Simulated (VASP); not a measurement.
# GeSe (I4/mmm) in VASP: notebook

Runs on GeSe. Level: PBEsol. Tasks: single point.

Program: VASP 6.6.1. These are calculated values, not measurements. Logs are shortened: lines on timing, memory, paths and dates and some standing lists are left out, and cuts for length are marked.

**1. The cell of the first run**

The structure is tetragonal, space group I4/mmm (No. 139). The conventional cell has a = 3.972 Å, b = 3.972 Å, c = 5.561 Å, α = 90.00°, β = 90.00°, γ = 90.00°. Ge (site symmetry 4/mmm) has 6 Se at 2.78 to 2.81 Å as nearest neighbours. Se (site symmetry 4/mmm) has 6 Ge at 2.78 to 2.81 Å as nearest neighbours.

Measurements of this composition are mostly on another form, of space group No. 62.

**2. Single point, PBEsol (strain -0.0100 x Voigt [0, 0, 1, 0, 0, 0], atoms carried along)**

The input, INCAR:

```
  ALGO = Fast
  EDIFF = 1E-6
  ENCUT = 520
  GGA = PS
  ISIF = 2
  ISMEAR = 0
  LASPH = True
  LCHARG = True
  LELF = True
  LREAL = False
  LVHAR = True
  LWAVE = False
  NBANDS = 17
  NELM = 100
  PREC = Accurate
  SIGMA = 0.03
```

The input, KPOINTS:

```
k-points
0
Gamma
  10 10 10
```

The input, POSCAR:

```
GeSe
1.0
    0.0000000000      2.8084536552      2.7803691186
    2.8084536552      0.0000000000      2.7803691186
    2.8084536552      2.8084536552      0.0000000000
Ge Se
1 1
Direct
    0.0000000000      0.0000000000      0.0000000000
    0.5000000000      0.5000000000      0.5000000000
```

Potentials or basis: VASP PAW PBE potentials, release 64 (Ge_d, Se).

The run is started by

```
cat potpaw_PBE.64/Ge_d/POTCAR potpaw_PBE.64/Se/POTCAR > POTCAR
mpirun -np 1 vasp_std > vasp.out
```

OUTCAR:

```text
EDIFF = 1E-6
   ENCUT = 520
   GGA = PS
   ISIF = 2
   ISMEAR = 0
   LASPH = True
   LREAL = False
   NELM = 100
   PREC = Accurate

 ion  position               nearest neighbor table
   1  0.000  0.000  0.000-   2 2.78   2 2.78   2 2.81   2 2.81   2 2.81   2 2.81
   2  0.500  0.500  0.500-   1 2.78   1 2.78   1 2.81   1 2.81   1 2.81   1 2.81

  LATTYP: Found a body centered tetragonal cell.
 ALAT       =     3.9717532485
 C/A-ratio  =     1.4000714267

  Lattice vectors:

 A1 = (   0.0000000000,  -2.8084536552,  -2.7803691186)
 A2 = (   0.0000000000,   2.8084536552,  -2.7803691186)
 A3 = (   2.8084536552,   0.0000000000,   2.7803691186)

Analysis of symmetry for initial positions (statically):
=====================================================================
 Subroutine PRICEL returns:
 Original cell was already a primitive cell.

 Routine SETGRP: Setting up the symmetry group for a
 body centered tetragonal supercell.

 Subroutine GETGRP returns: Found 16 space group operations
 (whereof 16 operations were pure point group operations)
 out of a pool of 16 trial point group operations.

The static configuration has the point symmetry D_4h.

Analysis of symmetry for dynamics (positions and initial velocities):
=====================================================================
 Subroutine PRICEL returns:
 Original cell was already a primitive cell.

 Routine SETGRP: Setting up the symmetry group for a
 body centered tetragonal supercell.

 Subroutine GETGRP returns: Found 16 space group operations
 (whereof 16 operations were pure point group operations)
 out of a pool of 16 trial point group operations.

The dynamic configuration has the point symmetry D_4h.

 Subroutine INISYM returns: Found 16 space group operations
 (whereof 16 operations are pure point group operations),
 and found     1 'primitive' translations

----------------------------------------------------------------------------------------

                                     Primitive cell

  volume of cell :      43.8598

  direct lattice vectors                    reciprocal lattice vectors
     0.000000000  2.808453655  2.780369119    -0.178033915  0.178033915  0.179832238
     2.808453655  0.000000000  2.780369119     0.178033915 -0.178033915  0.179832238
     2.808453655  2.808453655  0.000000000     0.178033915  0.178033915 -0.179832238

  length of vectors
     3.951944378  3.951944378  3.971753248     0.309405533  0.309405533  0.309405533

  position of ions in fractional coordinates (direct lattice)
     0.000000000  0.000000000  0.000000000
     0.500000000  0.500000000  0.500000000

  ion indices of the primitive-cell ions
   primitive index   ion index
                 1           1
                 2           2

----------------------------------------------------------------------------------------

 KPOINTS: k-points

Automatic generation of k-mesh.
 Grid dimensions read from file:
 generate k-points for:   10   10   10

 Generating k-lattice:

  Cartesian coordinates                     Fractional coordinates (reciprocal lattice)
    -0.017803392  0.017803392  0.017983224     0.100000000  0.000000000  0.000000000
     0.017803392 -0.017803392  0.017983224     0.000000000  0.100000000  0.000000000
     0.017803392  0.017803392 -0.017983224     0.000000000  0.000000000  0.100000000

  Length of vectors
     0.030940553  0.030940553  0.030940553

  Shift w.r.t. Gamma in fractional coordinates (k-lattice)
     0.000000000  0.000000000  0.000000000

 Subroutine IBZKPT returns following result:
 ===========================================

 Found    102 irreducible k-points:

 Following reciprocal coordinates:
            Coordinates               Weight
  0.000000  0.000000  0.000000      1.000000
  0.100000 -0.000000  0.000000      8.000000
  0.200000 -0.000000  0.000000      8.000000
  0.300000  0.000000  0.000000      8.000000
  0.400000 -0.000000  0.000000      8.000000
  0.500000  0.000000  0.000000      4.000000
[... 16 lines left out ...]
  0.300000  0.300000  0.000000      2.000000
  0.400000  0.300000  0.000000      8.000000
 [... further k-points ...]
   k-points           NKPTS =    102   k-points in BZ     NKDIM =    102   number of bands    NBANDS=     17
   number of dos      NEDOS =    301   number of ions     NIONS =      2
   total plane-waves  NPLWV =  27000
   dimension x,y,z NGX =    30 NGY =   30 NGZ =   30
   dimension x,y,z NGXF=    60 NGYF=   60 NGZF=   60
   ions per type =               1   1
   NGX,Y,Z   is equivalent  to a cutoff of  12.62, 12.62, 12.56 a.u.
   NGXF,Y,Z  is equivalent  to a cutoff of  25.24, 25.24, 25.11 a.u.
 SYSTEM =  unknown system
   PREC   = accura    normal or accurate (medium, high low for compatibility)
   ISTART =      0    job   : 0-new  1-cont  2-samecut
   ICHARG =      2    charge: 1-file 2-atom 10-const
   ISPIN  =      1    spin polarized calculation?
   LNONCOLLINEAR =      F non collinear calculations
   LSORBIT =      F    spin-orbit coupling
   LASPH  =      T    aspherical Exc in radial PAW
   ENCUT  =  520.0 eV  38.22 Ry    6.18 a.u.   7.35  7.35  7.38*2*pi/ulx,y,z
   NELM   =    100;   NELMIN=  2; NELMDL= -5     # of ELM steps
   EDIFF  = 0.1E-05   stopping-criterion for ELM
   LREAL  =      F    real-space projection
   EDIFFG = 0.1E-04   stopping-criterion for IOM
   NSW    =      0    number of steps for IOM
   IBRION =     -1    ionic relax: 0-MD 1-quasi-New 2-CG
   NFREE  =      0    steps in history (QN), initial steepest desc. (CG)
   ISIF   =      2    stress and relaxation
   ISYM   =      2    0-nonsym 1-usesym 2-fastsym
   POTIM  = 0.5000    time-step for ionic-motion
   TEBEG  =    0.0;   TEEND  =   0.0 temperature during run
   PSTRESS=    0.0 pullay stress
   NELECT =      20.0000    total number of electrons
   NUPDOWN=      -1.0000    fix difference up-down
   EMIN   =  10.00;   EMAX   =-10.00  energy-range for DOS
   EFERMI =   0.00;   METHOD = LEGACY
   ISMEAR =     0;   SIGMA  =   0.03  broadening in eV -4-tet -1-fermi 0-gaus
   EFERMI_NEDOS =   21; number of points for ismear=-14 and -15
   IALGO  =     68    algorithm
   IMIX   =      4    mixing-type and parameters
     AMIX     =   0.40;   BMIX     =  1.00
     AMIX_MAG =   1.60;   BMIX_MAG =  1.00
  volume/ion in A,a.u.               =      21.93       147.99
  Fermi-wavevector in a.u.,A,eV,Ry     =   1.260073  2.381193 21.603125  1.587785
  Thomas-Fermi vector in A             =   2.393601
   LORBIT       =      0    0 simple, 1 ext, 2 COOP (PROOUT), +10 PAW based schemes
   GGA     = PS    functional components
   LHFCALC =     F    Hartree Fock is set to
   AEXX    =    0.0000 exact exchange contribution
   IVDW    =     0    specifies the selected vdW correction
   LEPSILON=     F    determine dielectric tensor
   LRPA    =     F    only Hartree local field effects (RPA)
 non-spin polarized calculation
 RMM-DIIS sequential band-by-band and
 Gauss-broadening in eV      SIGMA  =   0.03
  energy-cutoff  :      520.00
  volume of cell :       43.86
 maximum number of plane-waves:      1235
 NGX is ok and might be reduce to    30
   NGX = 15   NGY = 15   NGZ = 15

 number of electron      20.0000012 magnetization

 Free energy of the ion-electron system (eV)
  ---------------------------------------------------
  ext. energy  EPLUGINS =         0.00000000
  ---------------------------------------------------
  free energy    TOTEN  =        -9.26222083 eV

  energy without entropy =       -9.26222083  energy(sigma->0) =       -9.26222083

 E-fermi :   5.2966     XC(G=0): -10.3620

 val. band max:        5.1783183825   @ k =   0.5000   0.0000   0.0000
 cond. band min:       5.4195019989   @ k =   0.5000   0.0000   0.0000
 fundamental gap:      0.2411836164
 Fermi energy:         5.2966464793

 k-point     1 :       0.0000    0.0000    0.0000
  band No.  band energies     occupation
      1     -19.8295      2.00000
      2     -19.8260      2.00000
      3     -19.8260      2.00000
      4     -19.8234      2.00000
      5     -19.8234      2.00000
      6      -9.7851      2.00000
[... 9 lines left out ...]
     16      11.1924      0.00000
     17      13.5180      0.00000

 k-point     2 :       0.1000   -0.0000    0.0000
  band No.  band energies     occupation
      1     -19.8297      2.00000
      2     -19.8263      2.00000
      3     -19.8257      2.00000
      4     -19.8231      2.00000
      5     -19.8230      2.00000
      6      -9.6839      2.00000
[... 9 lines left out ...]
     16      11.4354      0.00000
     17      14.3566      0.00000

 k-point     3 :       0.2000   -0.0000    0.0000
  band No.  band energies     occupation
      1     -19.8303      2.00000
      2     -19.8272      2.00000
      3     -19.8249      2.00000
      4     -19.8224      2.00000
      5     -19.8218      2.00000
      6      -9.3922      2.00000
[... 9 lines left out ...]
     16      12.1869      0.00000
     17      16.1178      0.00000

 k-point     4 :       0.3000    0.0000    0.0000
  band No.  band energies     occupation
      1     -19.8311      2.00000
      2     -19.8283      2.00000
      3     -19.8242      2.00000
      4     -19.8211      2.00000
      5     -19.8203      2.00000
      6      -8.9548      2.00000
[... 9 lines left out ...]
     16      13.3784      0.00000
     17      17.9616      0.00000
[... 343 lines left out ...]
      1     -19.8313      2.00000
      2     -19.8286      2.00000
      3     -19.8222      2.00000
      4     -19.8221      2.00000
      5     -19.8206      2.00000
      6      -8.8246      2.00000
[... 9 lines left out ...]
     16      15.3973      0.00000
     17      15.8629      0.00000

 k-point    23 :       0.3000    0.3000    0.0000
  band No.  band energies     occupation
      1     -19.8328      2.00000
      2     -19.8279      2.00000
      3     -19.8273      2.00000
      4     -19.8184      2.00000
      5     -19.8184      2.00000
      6      -8.6913      2.00000
[... 9 lines left out ...]
     16      15.9197      0.00000
     17      16.1658      0.00000

 k-point    24 :       0.4000    0.3000    0.0000
  band No.  band energies     occupation
      1     -19.8342      2.00000
      2     -19.8279      2.00000
      3     -19.8273      2.00000
      4     -19.8176      2.00000
      5     -19.8173      2.00000
      6      -8.3591      2.00000
[... 9 lines left out ...]
     16      16.6737      0.00000
     17      17.6106      0.00000

 [... further k-points ...]

------------------------ aborting loop because EDIFF is reached ----------------------------------------

  FORCE on cell =-STRESS in cart. coord.  units (eV):
  Direction    XX          YY          ZZ          XY          YZ          ZX
  --------------------------------------------------------------------------------------
  -------------------------------------------------------------------------------------
  Total       -0.5185535     -0.5185535     -0.0555293      0.0000000      0.0000000      0.0000000
  in kB      -18.9424938    -18.9424938     -2.0284558      0.0000000      0.0000000      0.0000000
  external PRESSURE =     -13.3044811 kB  Pullay stress =       0.0000000 kB

 VOLUME and BASIS-vectors are now :
 -----------------------------------------------------------------------------
  energy-cutoff  :      520.00
  volume of cell :       43.86
      direct lattice vectors                 reciprocal lattice vectors
     0.000000000  2.808453655  2.780369119    -0.178033915  0.178033915  0.179832238
     2.808453655  0.000000000  2.780369119     0.178033915 -0.178033915  0.179832238
     2.808453655  2.808453655  0.000000000     0.178033915  0.178033915 -0.179832238

 POSITION                                       TOTAL-FORCE (eV/Angst)
 -----------------------------------------------------------------------------------
      0.00000      0.00000      0.00000         0.000000     -0.000000      0.000000
      2.80845      2.80845      2.78037        -0.000000      0.000000     -0.000000
 -----------------------------------------------------------------------------------
    total drift:                               -0.000000      0.000000      0.000000

  FREE ENERGIE OF THE ION-ELECTRON SYSTEM (eV)
  ---------------------------------------------------
  free  energy   TOTEN  =        -9.2622208349 eV

  energy  without entropy=       -9.2622208349  energy(sigma->0) =       -9.26222083
```

Wall time 50 s (1 thread of Intel Xeon Platinum 8488C (Sapphire Rapids), shared host); peak memory 0.22 GiB.

What came out:

- Free energy: -9.2622 eV
- Pressure: -1.3 GPa
- Band gap on the k mesh: 0.24 eV, direct

Caveat: the PAW data sets were made with another functional, which shifts forces and pressure a little. A k mesh can miss the band edges.

**3. Single point, PBEsol (strain -0.0050 x Voigt [0, 0, 1, 0, 0, 0], atoms carried along)**

The input, INCAR:

```
PREC = Accurate ; ENCUT = 520
EDIFF = 1E-6 ; ISMEAR = 0
SIGMA = 0.03 ; LREAL = F
LASPH = T ; NELM = 100
ALGO = Normal ; ISIF = 2
LWAVE = F ; LCHARG = F
GGA = PS ; NBANDS = 17
```

The input, KPOINTS:

```
regular mesh
0
Gamma
  10 10 10
```

The input, POSCAR:

```
GeSe
1.0
    0.0000000000      2.8084536552      2.7944113869
    2.8084536552      0.0000000000      2.7944113869
    2.8084536552      2.8084536552      0.0000000000
Ge Se
1 1
Direct
    0.0000000000      0.0000000000      0.0000000000
    0.5000000000      0.5000000000      0.5000000000
```

Potentials or basis: VASP PAW PBE potentials, release 64 (Ge_d, Se).

The run is started by

```
cat potpaw_PBE.64/Ge_d/POTCAR potpaw_PBE.64/Se/POTCAR > POTCAR
mpirun -np 1 vasp_std > vasp.out
```

OUTCAR:

```text
PREC = Accurate
   ENCUT = 520
   EDIFF = 1E-6
   ISMEAR = 0
   LREAL = F
   LASPH = T
   NELM = 100
   ISIF = 2
   GGA = PS

 ion  position               nearest neighbor table
   1  0.000  0.000  0.000-   2 2.79   2 2.79   2 2.81   2 2.81   2 2.81   2 2.81
   2  0.500  0.500  0.500-   1 2.79   1 2.79   1 2.81   1 2.81   1 2.81   1 2.81

  LATTYP: Found a body centered tetragonal cell.
 ALAT       =     3.9717532485
 C/A-ratio  =     1.4071424945

  Lattice vectors:

 A1 = (   0.0000000000,  -2.8084536552,  -2.7944113869)
 A2 = (   0.0000000000,   2.8084536552,  -2.7944113869)
 A3 = (   2.8084536552,   0.0000000000,   2.7944113869)

Analysis of symmetry for initial positions (statically):
=====================================================================
 Subroutine PRICEL returns:
 Original cell was already a primitive cell.

 Routine SETGRP: Setting up the symmetry group for a
 body centered tetragonal supercell.

 Subroutine GETGRP returns: Found 16 space group operations
 (whereof 16 operations were pure point group operations)
 out of a pool of 16 trial point group operations.

The static configuration has the point symmetry D_4h.

Analysis of symmetry for dynamics (positions and initial velocities):
=====================================================================
 Subroutine PRICEL returns:
 Original cell was already a primitive cell.

 Routine SETGRP: Setting up the symmetry group for a
 body centered tetragonal supercell.

 Subroutine GETGRP returns: Found 16 space group operations
 (whereof 16 operations were pure point group operations)
 out of a pool of 16 trial point group operations.

The dynamic configuration has the point symmetry D_4h.

 Subroutine INISYM returns: Found 16 space group operations
 (whereof 16 operations are pure point group operations),
 and found     1 'primitive' translations

----------------------------------------------------------------------------------------
[... 113 lines left out ...]
     AMIX_MAG =   1.60;   BMIX_MAG =  1.00
  volume/ion in A,a.u.               =      22.04       148.74
  Fermi-wavevector in a.u.,A,eV,Ry     =   1.257959  2.377198 21.530692  1.582461
  Thomas-Fermi vector in A             =   2.391592
   LORBIT       =      0    0 simple, 1 ext, 2 COOP (PROOUT), +10 PAW based schemes
   GGA     = PS    functional components
   LHFCALC =     F    Hartree Fock is set to
   AEXX    =    0.0000 exact exchange contribution
   IVDW    =     0    specifies the selected vdW correction
   LEPSILON=     F    determine dielectric tensor
   LRPA    =     F    only Hartree local field effects (RPA)
 non-spin polarized calculation
 Gauss-broadening in eV      SIGMA  =   0.03
  energy-cutoff  :      520.00
  volume of cell :       44.08
 maximum number of plane-waves:      1243
 NGX is ok and might be reduce to    30
   NGX = 15   NGY = 15   NGZ = 15

 number of electron      20.0000015 magnetization

 Free energy of the ion-electron system (eV)
  ---------------------------------------------------
  ext. energy  EPLUGINS =         0.00000000
  ---------------------------------------------------
  free energy    TOTEN  =        -9.26154629 eV

  energy without entropy =       -9.26154629  energy(sigma->0) =       -9.26154629

 E-fermi :   5.2359     XC(G=0): -10.3388

 val. band max:        5.1259485958   @ k =   0.5000   0.0000   0.0000
 cond. band min:       5.3460039285   @ k =   0.5000   0.0000   0.0000
 fundamental gap:      0.2200553327
 Fermi energy:         5.2359147082

 k-point     1 :       0.0000    0.0000    0.0000
  band No.  band energies     occupation
      1     -19.8868      2.00000
      2     -19.8850      2.00000
      3     -19.8834      2.00000
      4     -19.8821      2.00000
      5     -19.8821      2.00000
      6      -9.7991      2.00000
[... 457 lines left out ...]
      4     -19.8764      2.00000
      5     -19.8762      2.00000
      6      -8.4007      2.00000
[... 9 lines left out ...]
     16      16.6247      0.00000
     17      17.4889      0.00000

 [... further k-points ...]

------------------------ aborting loop because EDIFF is reached ----------------------------------------

  FORCE on cell =-STRESS in cart. coord.  units (eV):
  Direction    XX          YY          ZZ          XY          YZ          ZX
  --------------------------------------------------------------------------------------
  -------------------------------------------------------------------------------------
  Total       -0.4665434     -0.4665434     -0.2416126      0.0000000     -0.0000000      0.0000000
  in kB      -16.9569523    -16.9569523     -8.7816315      0.0000000     -0.0000000      0.0000000
  external PRESSURE =     -14.2318454 kB  Pullay stress =       0.0000000 kB

 VOLUME and BASIS-vectors are now :
 -----------------------------------------------------------------------------
  energy-cutoff  :      520.00
  volume of cell :       44.08
      direct lattice vectors                 reciprocal lattice vectors
     0.000000000  2.808453655  2.794411387    -0.178033915  0.178033915  0.178928558
     2.808453655  0.000000000  2.794411387     0.178033915 -0.178033915  0.178928558
     2.808453655  2.808453655  0.000000000     0.178033915  0.178033915 -0.178928558

 POSITION                                       TOTAL-FORCE (eV/Angst)
 -----------------------------------------------------------------------------------
      0.00000      0.00000      0.00000         0.000000      0.000000     -0.000000
      2.80845      2.80845      2.79441         0.000000      0.000000      0.000000
 -----------------------------------------------------------------------------------
    total drift:                               -0.000000      0.000000      0.000000

  FREE ENERGIE OF THE ION-ELECTRON SYSTEM (eV)
  ---------------------------------------------------
  free  energy   TOTEN  =        -9.2615462861 eV

  energy  without entropy=       -9.2615462859  energy(sigma->0) =       -9.26154629
```

Wall time 40 s (1 thread of Intel Xeon Platinum 8488C (Sapphire Rapids), shared host); peak memory 0.22 GiB.

What came out:

```
Free energy            : -9.2615 eV
Pressure               : -1.4 GPa
Band gap on the k mesh : 0.22 eV, direct
```

Stress tensor (GPa, compression positive):
```
-1.70  0.00  0.00
 0.00 -1.70  0.00
 0.00  0.00 -0.88
```

Caveat: the PAW data sets were made with another functional, which shifts forces and pressure a little. A k mesh can miss the band edges.

[end of part 1 of 2]
